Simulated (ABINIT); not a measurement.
The system is SiRu.

```
CELL_PARAMETERS angstrom
4.70860 0.00000 0.00000
0.00000 4.70860 0.00000
0.00000 0.00000 4.70860
ATOMIC_POSITIONS crystal
Ru 0.12941 0.12941 0.12941
Ru 0.37059 0.87059 0.62941
Ru 0.62941 0.37059 0.87059
Ru 0.87059 0.62941 0.37059
Si 0.83758 0.83758 0.83758
Si 0.66242 0.16242 0.33758
Si 0.33758 0.66242 0.16242
Si 0.16242 0.33758 0.66242
```

The cell comes from a database or a generator and needn't be the stable form of this composition.

| Item | Value |
| --- | --- |
| Program | ABINIT 10.8.3 (patched build) |
| Task | single point |
| Functional | PBE |
| Potentials or basis | JTH PAW PBE v2.0 |
| Cutoff | 408 eV |
| k mesh | 6 × 6 × 6 |
| Occupations | fermi-dirac, width 0.05 eV |
| Spin | no spin polarisation |

On this cell: pressure 4.4 GPa; largest force 0.114 eV/Å; band gap on the k mesh 0.26 eV, indirect (least direct gap 0.32 eV).

The same run follows on a disturbed copy (atoms moved at random, drawn with an rms of 0.05 Å):

```xyz
8
Lattice="4.7086 0.0000 0.0000 0.0000 4.7086 0.0000 0.0000 0.0000 4.7086" Properties=species:S:1:pos:R:3 pbc="T T T"
Ru    0.6369    0.6279    0.5547
Ru    1.7858    4.0779    2.9819
Ru    2.9786    1.7117    4.1050
Ru    4.0908    3.0165    1.6915
Si    3.9429    3.9133    3.9402
Si    3.0662    0.7536    1.6313
Si    1.6551    3.1361    0.7868
Si    0.7812    1.6370    3.1398
```

**Question.** What does the disturbed cell give?

**Answer.** The energy moves by +22.3 meV/atom; pressure 4.0 GPa; largest force 1.329 eV/Å; band gap on the k mesh 0.14 eV, indirect (least direct gap 0.25 eV).

Forces in eV/Å, atoms in the order of the input:
```
Ru  -0.413 -0.054  1.081
Ru  -1.108  0.232  0.068
Ru   0.144  0.138 -0.236
Ru   0.494 -0.875  0.511
Si   0.510  0.227  0.172
Si   1.014  0.529 -0.677
Si  -0.388 -0.031 -0.261
Si  -0.252 -0.166 -0.658
```

Stress tensor (GPa, compression positive):
```
 4.79  1.08 -0.30
 1.08  3.10  0.03
-0.30  0.03  4.26
```

A k mesh can miss the band edges.

Of two timed runs behind this (PBE single point; inputs of 8 atoms), the shorter took 5.5 min of wall time and the longer 25 min, on one thread of Arm Neoverse V1. Launch command: `abinit run.abi > log 2>&1`. The hosts were shared, so the times are rough.
